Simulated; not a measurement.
**Property card for NbSiAs**

Computed with DFT PBEsol, scalar-relativistic, plane waves, PAW.

Plane waves to 420 eV, a k mesh through Γ of 10×10×6 on the computed 6-atom cell and Gaussian smearing (0.10 eV); no spin polarisation.

The structure is relaxed at this level of theory with its symmetry kept. Whether it is the stable form of this composition wasn't checked.

```
CELL_PARAMETERS angstrom
3.47581 0.00000 0.00000
0.00000 3.47581 0.00000
0.00000 0.00000 7.87213
ATOMIC_POSITIONS crystal
Nb 0.50000 0.00000 0.25463
Nb 0.00000 0.50000 0.74537
Si 0.00000 0.00000 0.00000
Si 0.50000 0.50000 0.00000
As 0.50000 0.00000 0.61093
As 0.00000 0.50000 0.38907
```

Problem. Formation energy from the elements' standard states (uncorrected)?

Solution. -0.684 eV/atom.

Problem. Density of states at the Fermi level?

Solution. 0.69 states/eV per cell.

Problem. Löwdin character within 0.5 eV of the Fermi level?

Solution. Nb 4d 60 %, As 4p 20 %, Si 3p 9 %, unprojected 4 %.

Problem. Bulk modulus?

Solution. 166 GPa.

Problem. Its pressure derivative?

Solution. 4.4.

Problem. Bader charges (e)?

Solution. Nb (2 in the cell) 0.99, Si (2 in the cell) -0.33, As (2 in the cell) -0.66.

Run times: 9 of the runs behind this took 0.85 to 84 s of wall time each (median 56 s), on 1 to 4 threads of Arm Neoverse V2 (where recorded). Some hosts were shared with other jobs. The program was a development build.
